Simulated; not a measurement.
Write the native input for the program that does the following.

* Task: elastic constants
* Functional: PBEsol
* Potentials or basis: built-in PAW
* Cutoff: 420 eV (not typed: the program's choice for these potentials)
* k mesh: 10 × 10 × 10
* Occupations: fermi-dirac, width 0.05 eV
* Spin: no spin polarisation
* Atoms under strain: clamped

The system is Pa.

```
Pa
1.0
    -1.96250    1.96250    1.61900
     1.96250   -1.96250    1.61900
     1.96250    1.96250   -1.61900
Pa
1
Direct
  0.00000 0.00000 0.00000
```

These files were run (other wordings do the same):

input.yaml

```yaml
crystal:
  lattice:
    - [-1.9625, 1.9625, 1.619]
    - [1.9625, -1.9625, 1.619]
    - [1.9625, 1.9625, -1.619]
  atoms:
    - { symbol: Pa, position: [0.0, 0.0, 0.0] }
hamiltonian:
  xc: pbesol
  pseudopotentials: { kind: paw }
kpoints:
  mp_grid: { grid: [10, 10, 10] }
scf:
  occupations: { method: fermi_dirac, width: 0.05 }
output:
  forces: true
  stress: true
elastic:
  mode: clamped_ion
  stencil: two_point
```

Potentials or basis: built-in PAW.

Launch:

```sh
$ dft run input.yaml --threads 2 --pin off --max-ram 5632MiB --backend cpu --events-out ev --progress --plain --runs-dir out
```

Results of the run:

The pressure is -5.7 GPa, the band gap on the k mesh is none (metal or under the smearing width) and the voigt bulk modulus is 90 GPa.

Caveat: the cell is more than 3 GPa from zero pressure, which shifts response properties; the elastic tensor has a negative eigenvalue, so either the cell is unstable as it stands or the mesh is too thin; spin-orbit coupling is left out, which moves the levels of the heavy elements; the PAW data sets come from PBE, with cores solved anew for the run's functional, which leaves a small shift of forces and pressure.

Run time: 18 s on 2 threads of Arm Neoverse V1, on a shared host, peak memory 0.41 GiB.
